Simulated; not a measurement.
Runs of the program on Pt2W. Symmetry: Immm, No. 71, orthorhombic system. Conventional cell: a = 2.773 Å, b = 3.964 Å, c = 8.307 Å, α = 90.00°, β = 90.00°, γ = 90.00°. Pt (site symmetry mm2) is surrounded by 7 Pt at 2.71 to 2.82 Å and 5 W at 2.77 to 2.80 Å. W (site symmetry mmm) is surrounded by 2 W at 2.77 Å and 10 Pt at 2.77 to 2.80 Å. The cell comes from a database or a generator and needn't be the stable form of this composition.

```tsv
task	level	cutoff (eV)	basis error allowed	pressure (GPa)	largest force (eV/Å)
single point	PBEsol	285	0.001 eV/atom	-5.1	0.01
band structure	LDA	264	0.002 eV/atom	(a)	0.04
band structure	PBEsol	264	0.002 eV/atom	-5.1	0.01
band structure	r2SCAN	264	0.002 eV/atom	-0.9	-
```

Alike in all rows: potentials or basis all-electron LAPW, scalar-relativistic; no spin polarisation; cell as given; k mesh 12 × 12 × 12; smearing fermi-dirac 0.05 eV.

Task: Fill in the values left out.

Result: (a) -10.5.

Not every run made on this cell is shown here.

Cost: 4 timed runs behind this (inputs of 3 atoms) took 82 s to 10 min of wall time each, on 2 threads of Intel Xeon 6975P-C (Granite Rapids) or Intel Xeon at 2.5 GHz (Skylake/Cascade Lake). The hosts were shared, and the program was a development build.
